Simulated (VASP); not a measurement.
Wanted: the native input for a VASP 6.6.1 run.

| Property | Result |
| --- | --- |
| Task | single point |
| Functional | PBE |
| Potentials or basis | VASP PAW PBE potentials, release 64 (Ta_pv, P) |
| Cutoff | 520 eV |
| k mesh | 16 × 16 × 16 |
| Occupations | gaussian, width 0.1 eV |
| Spin | no spin polarisation |
| Dipole correction | no |
| Further INCAR settings | ALGO = Fast; EDIFF = 1e-06; NBANDS = 24 |

The structure of TaP lies in POSCAR:

```
TaP
1.0
   -1.7520144698      1.7520144698      5.2110787548
    1.7520144698     -1.7520144698      5.2110787548
    1.7520144698      1.7520144698     -5.2110787548
Ta P
2 2
Direct
    0.0000000000      0.0000000000      0.0000000000
    0.7500000000      0.2500000000      0.5000000000
    0.5000000000      0.5000000000      0.0000000000
    0.2500000000      0.7500000000      0.5000000000
```

Measurements of this composition are mostly on another form, of space group No. 109.

One way to write it, as run:

INCAR

```
  ALGO = Fast
  EDIFF = 1E-6
  ENCUT = 520
  GGA = PE
  ISIF = 2
  ISMEAR = 0
  LASPH = T
  LCHARG = F
  LREAL = F
  LWAVE = F
  NBANDS = 24
  NELM = 80
  PREC = Accurate
  SIGMA = 0.1
```

KPOINTS

```
k-points
0
Gamma
  16 16 16
```

Potentials or basis: VASP PAW PBE potentials, release 64 (Ta_pv, P).

Command:

```bash
$ cat potpaw_PBE.64/Ta_pv/POTCAR potpaw_PBE.64/P/POTCAR > POTCAR
$ mpirun -np 1 vasp_std > vasp.out
```

Results of the run:

```json
{
  "Pressure": "0.1 GPa",
  "Band gap on the k mesh": "none (metal or under the smearing width)"
}
```

It took 16 min on 1 thread of AMD EPYC 9R45 96-Core Processor (Zen 5), on a shared host, peak memory 0.64 GiB.
